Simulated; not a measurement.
**Relaxing TaW**

Method: DFT PBEsol, scalar-relativistic, plane waves, PAW. Settings: 420 eV cutoff, 16×16×10 k-mesh, Gaussian smearing of 0.10 eV, no spin polarisation.

What was changed: relaxed at -1 GPa.

Spin–orbit coupling is left out, which can shift energies with elements as heavy as these.

Input:

```yaml
crystal:
  lattice:
    - [1.609073705, -2.2887440035, 0.0]
    - [1.609073705, 2.2887440035, 0.0]
    - [0.0, 0.0, 4.5233994387]
  atoms:
    - { symbol: Ta, position: [0.0, 0.0, 0.0] }
    - { symbol: W, position: [0.5, 0.5, 0.5] }
basis:
  ecutwfc: 420
kpoints:
  mp_grid: { grid: [16, 16, 10] }
hamiltonian:
  xc: pbesol
scf:
  occupations: { method: gaussian, width: 0.1 }
output:
  forces: true
  stress: true
  eigenvalues: true
relax:
  adjacent_minimum: "off"
  f_tol: 0.008
  max_steps: 50
  cell: { stress_tol: 0.08, p_target: -1.0 }
```

F is the free energy. Steps run on the plane waves of an earlier cell, but the last one, and at times one on the way, on a freshly chosen basis, so a repeated geometry can differ a little in energy. The relaxation lowers the enthalpy F + PV at the target pressure, so F itself can rise.

At step 2 F + PV rises: a step can overshoot before the optimiser corrects it.

Steps:

| step | F − F(1) (eV) | largest force component (eV/Å) | V (Å³/atom) | P (GPa) |
| --- | --- | --- | --- | --- |
| 1 | 0.0000 | 0.000 | 16.659 | -2.55 |
| 2 | 0.0025 | 0.000 | 16.263 | 3.79 |
| 3 | -0.0023 | 0.000 | 16.560 | -1.04 |
| 4 | -0.0022 | 0.000 | 16.560 | -1.04 |

Relaxed structure:

```xyz
2
Lattice="1.6056 -2.2845 0.0000 1.6056 2.2845 0.0000 0.0000 0.0000 4.5148" Properties=species:S:1:pos:R:3 pbc="T T T"
Ta    0.0000    0.0000    0.0000
W     1.6056    0.0000    2.2574
```

Symmetry: Cmmm, No. 65, orthorhombic system. Conventional cell: a = 3.211 Å, b = 4.569 Å, c = 4.515 Å, α = 90.00°, β = 90.00°, γ = 90.00°. Ta (site symmetry mmm) is surrounded by 4 W at 2.77 Å and 4 Ta at 2.79 Å. W (site symmetry mmm) is surrounded by 4 Ta at 2.77 Å and 4 W at 2.79 Å.

The run converged. The run took of the order of 60 core-seconds.